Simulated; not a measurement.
Simulated. Plane-wave DFT: an element X is put into a periodic supercell of the crystal below and the atoms relax. X is one of the candidates, and is told by the neutral defect's formation energy over the elements (uncorrected), its moments where the run had spin, and its relaxed neighbours, eight at most.

```
cell
1.0
     0.0000    2.7212    2.7212
     2.7212    0.0000    2.7212
     2.7212    2.7212    0.0000
Zn S
1 1
Direct
  0.0000 0.0000 0.0000
  0.2500 0.2500 0.2500
```

| quantity | value |
| --- | --- |
| host atoms in supercell | 32 |
| functional | PBE |
| wave cutoff | 420 eV |
| k mesh | 2, 2, 2 |
| k shift | 0.5, 0.5, 0.5 mesh steps |
| gaussian smearing | 0.02 eV |
| start displacement | 0 angstrom |
| electrons started on | no chosen atoms |
| candidate elements | Li, Na, Al, Se, Y, Hf |
| found formation energy | 0.296 eV |
| found largest move from host sites | 0.087 angstrom |

```json
{"supercell vector": "A", "supercell times a (host cell vectors)": "1", "supercell times b (host cell vectors)": "1", "supercell times c (host cell vectors)": "1"}
{"supercell vector": "B", "supercell times a (host cell vectors)": "1", "supercell times b (host cell vectors)": "-3", "supercell times c (host cell vectors)": "1"}
{"supercell vector": "C", "supercell times a (host cell vectors)": "1", "supercell times b (host cell vectors)": "1", "supercell times c (host cell vectors)": "-3"}
```

```csv
change element,change kind,change place a (host cell vectors),change place b (host cell vectors),change place c (host cell vectors)
X,on S,0.25,0.25,0.25
```

| found neighbour element | found neighbour distance (angstrom) |
| --- | --- |
| Zn | 2.444 |
| Zn | 2.444 |
| Zn | 2.444 |
| Zn | 2.444 |

Problem. Which element is X?

Solution. Se.

Caveats: the atoms kept the symmetry of the start, so a distorted state could lie lower; the supercell is small.

Timing: 4 timed runs behind this (inputs of 2 to 32 atoms) took 0.64 to 25 s of wall time each, on 8 threads of Arm Neoverse V2. Of these: PBE cell relaxation (2 atoms), 1.3 s; PBE single point (32 atoms), 3.9 s; PBE relaxation (32 atoms), 25 s. Launch command: `dft run input.yaml --threads 8 --pin off --max-ram 16384MiB --backend cpu --events-out ev --progress --plain --runs-dir out`. The times give a sense of scale, and aren't a controlled comparison. The machines were shared, and the program was a development build.
